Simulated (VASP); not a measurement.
Set up this calculation in VASP 6.6.1, as the native input.

| Property | Result |
| --- | --- |
| Task | relaxation of cell and atoms |
| Functional | PBEsol |
| Potentials or basis | VASP PAW PBE potentials, release 64 (Mg, Se) |
| Cutoff | 600 eV |
| k mesh | 6 × 6 × 4 |
| Occupations | gaussian, width 0.02 eV |
| Spin | no spin polarisation |
| Dipole correction | no |
| Further INCAR settings | ALGO = Normal; EDIFF = 1e-06; IBRION = 2; EDIFFG = -0.005; NSW = 100; ISIF = 3 |

The structure of MgSe lies in POSCAR:

```
MgSe
1.0
    4.2214672133      0.0000000000      0.0000000000
   -2.1107336067      3.6558978480      0.0000000000
    0.0000000000      0.0000000000      6.8167178300
Mg Se
2 2
Direct
    0.6666666700      0.3333333300      0.4983122400
    0.3333333300      0.6666666700      0.9983122400
    0.6666666700      0.3333333300      0.8766877600
    0.3333333300      0.6666666700      0.3766877600
```

The cell comes from a database or a generator and needn't be the stable form of this composition.

These files were run (other wordings do the same):

INCAR

```
SYSTEM = MgSe
  ALGO = Normal
  EDIFF = 1E-6
  EDIFFG = -0.005
  ENCUT = 600
  GGA = PS
  IBRION = 2
  ISIF = 3
  ISMEAR = 0
  LASPH = .TRUE.
  LCHARG = .FALSE.
  LREAL = .FALSE.
  LWAVE = .FALSE.
  NELM = 100
  NSW = 100
  PREC = Accurate
  SIGMA = 0.02
```

KPOINTS

```
k-points
0
G
  6 6 4
  0 0 0
```

Potentials or basis: VASP PAW PBE potentials, release 64 (Mg, Se).

Command:

```console
$ cat potpaw_PBE.64/Mg/POTCAR potpaw_PBE.64/Se/POTCAR > POTCAR
$ mpirun -np 1 vasp_std > vasp.out
```

Results of the run:

```json
{
  "Relaxed volume": "26.15 Å³/atom",
  "Relaxed cell": "a = 4.223 Å, b = 4.223 Å, c = 6.775 Å, α = 90.00°, β = 90.00°, γ = 120.00°",
  "Space group after relaxing (to 0.05 Å)": "P6_3mc (No. 186)",
  "Energy gained by relaxing": "0.2 meV/atom",
  "Ionic steps": "8",
  "Pressure after relaxing": "0.0 GPa",
  "Band gap on the k mesh": "2.51 eV, direct"
}
```

Caveat: the PAW data sets were made with another functional, which shifts forces and pressure a little.

Wall time 100 s on 1 thread of Intel(R) Xeon(R) Platinum 8259CL CPU @ 2.50GHz (Skylake/Cascade Lake), with other jobs on the host, peak memory 0.27 GiB.
